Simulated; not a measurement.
## Sr₂Bi at several levels of theory

One geometry, relaxed with PBE, and single points on it; plane waves with PAW potentials, scalar-relativistic unless the row names spin-orbit coupling. No spin polarisation. Meshes are on the primitive cell of 6 atoms. Gaps are the least over mesh and band path; pressure is positive in compression. Smearing is Gaussian, 0.10 eV.

```
CELL_PARAMETERS angstrom
-2.57151 2.57151 9.06697
2.57151 -2.57151 9.06697
2.57151 2.57151 -9.06697
ATOMIC_POSITIONS crystal
Sr 0.50000 0.00000 0.50000
Sr 0.00000 0.50000 0.50000
Sr 0.32293 0.32293 0.00000
Sr 0.67707 0.67707 0.00000
Bi 0.13538 0.13538 0.00000
Bi 0.86462 0.86462 0.00000
```

```json
{"level": "PBE", "cutoff (eV)": "420", "k mesh": "10×10×10", "gap (eV)": "0", "pressure (GPa)": "0.0", "rough cost with bands (core-min)": "6"}
```

Q: What does PBEsol give on the same cell?

A:
```csv
level,cutoff (eV),k mesh,gap (eV),pressure (GPa),rough cost with bands (core-min)
PBEsol,420,10×10×10,0,-1.3,6
```

Spin-orbit coupling is left out except in a row that names it, which matters for the bands of heavy elements.

Hardware used for the timed runs behind this: one thread of Arm Neoverse V1. The hosts were shared, and the program was a development build.
